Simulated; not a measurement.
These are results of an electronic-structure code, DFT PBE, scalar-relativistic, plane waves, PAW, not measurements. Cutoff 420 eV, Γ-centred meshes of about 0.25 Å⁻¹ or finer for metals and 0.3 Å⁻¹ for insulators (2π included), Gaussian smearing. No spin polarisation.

Relaxed structures of GeP3, with energies over the first row. Coordination counts P atoms around Ge (those within 1.25 times the shortest such distance or 1.15 times the sum of covalent radii; a plus sign parts nearer from farther groups).

```tsv
#	form	sites	V (Å³/atom)	coordination	ΔE (meV/atom)
1	R-3m	Ge 6c; P 18h	18.4	Ge 3+3	0
2	P6_3/mmc	Ge 4f; P 12k	23.1	Ge 3	85
3	P-3m1	Ge 2d; P 6i	21.2	Ge 3	125
4	I4_1/amd	Ge 4b; P 8e, 4a	16.1	Ge 6	139
5	Cm	Ge 2a; P 2a, 2a, 2a	18.9	Ge 3+2	151
```

A further structure, relaxed alike:

```cif
data_structure
_symmetry_space_group_name_H-M 'R3m:H'
_symmetry_Int_Tables_number 160
_cell_length_a 3.5310
_cell_length_b 3.5310
_cell_length_c 19.8173
_cell_angle_alpha 90.000
_cell_angle_beta 90.000
_cell_angle_gamma 120.000
_cell_volume 213.99
loop_
_atom_site_label
_atom_site_type_symbol
_atom_site_symmetry_multiplicity
_atom_site_Wyckoff_symbol
_atom_site_fract_x
_atom_site_fract_y
_atom_site_fract_z
_atom_site_occupancy
Ge1 Ge 3 a 0.33333 0.66667 0.05456 1
P1 P 3 a 0.66667 0.33333 0.21948 1
P2 P 3 a 0.00000 0.00000 0.11458 1
P3 P 3 a 0.33333 0.66667 0.27804 1
```

Question: Place it among the others.

Answer: It falls between rows 2 and 3, 100 meV/atom above row 1, with space group R3m (No. 160) and 17.8 Å³/atom. Counting P atoms around Ge, this cell has Ge 3 and row 1 has Ge 3+3. This cell holds P–P nets (shortest 2.35 Å); row 1 holds P–P units of three or more atoms (shortest 2.23 Å). Ge is surrounded by 3 P at 2.36 Å; around P on its first site lie 3 P at 2.35 Å; P on its second site is surrounded by 3 Ge at 2.36 Å; P on its third site is surrounded by 3 P at 2.35 Å.

For metals, differences of a few meV/atom aren't resolved. No dispersion correction is applied, so the spacing and binding between layers, chains or molecules are poorly described (R3m, P-3m1, Cm), and this can change margins and order among such cells. In R3m, Cm an odd number of electrons in the primitive cell allows no gap without spin; a larger cell or a magnetic state could open one. With atoms moved at random, row 1 came back. Row 2, row 3, row 4, row 5 and the further cell had no clear such test and can be saddle points. Row 1 has the structure into which a cell as deposited in COD relaxes.

Wall time of the runs, where recorded: PBE phonon run, 73 s on 3 threads; PBE cell relaxation (7 runs, 4 to 16 atoms), 70 s to 6 min each on one thread. They ran on Intel Xeon at 2.7 GHz. Launch command of the longest: `dft run input.yaml --threads 1 --pin off --max-ram 2560MiB --backend cpu --events-out ev --progress --plain --runs-dir out`. Each time covers all that its run computed. The hosts were shared, and the program was a development build.
